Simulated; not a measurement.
RbMgCl₃: what a change does to the field gradients

Base: a structure deposited in the COD, ions relaxed with PBE at fixed cell.

```
CELL_PARAMETERS angstrom
7.09500 0.00000 0.00000
-3.54750 6.14445 0.00000
0.00000 0.00000 17.57800
ATOMIC_POSITIONS crystal
Rb 0.33333 0.66667 0.08831
Rb 0.66667 0.33333 0.58831
Rb 0.33333 0.66667 0.41169
Rb 0.66667 0.33333 0.91169
Rb 0.00000 0.00000 0.25000
Rb 0.00000 0.00000 0.75000
Mg 0.00000 0.00000 0.00000
Mg 0.00000 0.00000 0.50000
Mg 0.33333 0.66667 0.83939
Mg 0.66667 0.33333 0.33939
Mg 0.33333 0.66667 0.66061
Mg 0.66667 0.33333 0.16061
Cl 0.50702 0.01405 0.25000
Cl 0.49298 0.50702 0.75000
Cl 0.98595 0.49298 0.25000
Cl 0.49298 0.98595 0.75000
Cl 0.50702 0.49298 0.25000
Cl 0.01405 0.50702 0.75000
Cl 0.83405 0.66809 0.08196
Cl 0.16595 0.83405 0.58196
Cl 0.33191 0.16595 0.08196
Cl 0.16595 0.33191 0.58196
Cl 0.83405 0.16595 0.08196
Cl 0.66809 0.83405 0.58196
Cl 0.33191 0.16595 0.41804
Cl 0.16595 0.83405 0.91804
Cl 0.83405 0.66809 0.41804
Cl 0.66809 0.83405 0.91804
Cl 0.83405 0.16595 0.41804
Cl 0.16595 0.33191 0.91804
```

Atom numbers follow the list; atoms alike are taken as one site, whose name carries the number of the first.

Level of theory: DFT, PBE, plane waves and PAW, scalar-relativistic, 420 eV cutoff, Γ-centred 5×5×2 k-points, Fermi–Dirac smearing 0.02 eV.

Task: Variant: x and y compressed by 2 %, ions at fixed fractional positions. What happens to the gradients (10²¹ V/m²)?

Result: 

```tsv
site	atoms	V_zz base	η base	V_zz variant	η variant
Rb1	1, 2, 3, 4	0.45	0.00	0.78	0.00
Rb5	5, 6	0.51	0.00	0.91	0.00
Mg7	7, 8	0.022	0.00	-0.061	0.00
Mg9	9, 10, 11, 12	-0.11	0.00	-0.19	0.00
Cl13	13, 14, 15, 16, 17, …	-5.13	0.17	-4.82	0.09
Cl19	19, 20, 21, 22, 23, …	8.95	0.03	8.54	0.05
```

The largest change of V_zz is on Cl19, from 8.95 to 8.54. The whole tensor moves most on Cl13, by 0.81 along its most changed direction. In per cent, |V_zz| changes by +77 on Rb, -6 to -5 on Cl (all sites that start above 0.5). On Cl13 V_xx and V_yy change places (or their axes turn by over 50°), so the two values of η hide a larger change. V_zz changes sign on Mg7 (same axis).

Without spin–orbit coupling (the program notes it for Rb) the gradients can shift by some per cent, and by up to a factor of two, as the program warns.

Run times: of two timed runs behind this (inputs of 30 atoms), the shorter needed 24 s of wall time and the longer 51 s, on 4 threads of Intel Xeon Platinum 8488C (Sapphire Rapids). Launch command: `dft run input.yaml --threads 4 --pin off --max-ram 8192MiB --backend cpu --events-out ev --progress --plain --runs-dir out`. The hosts were shared, so the times are rough. The program was a development build.
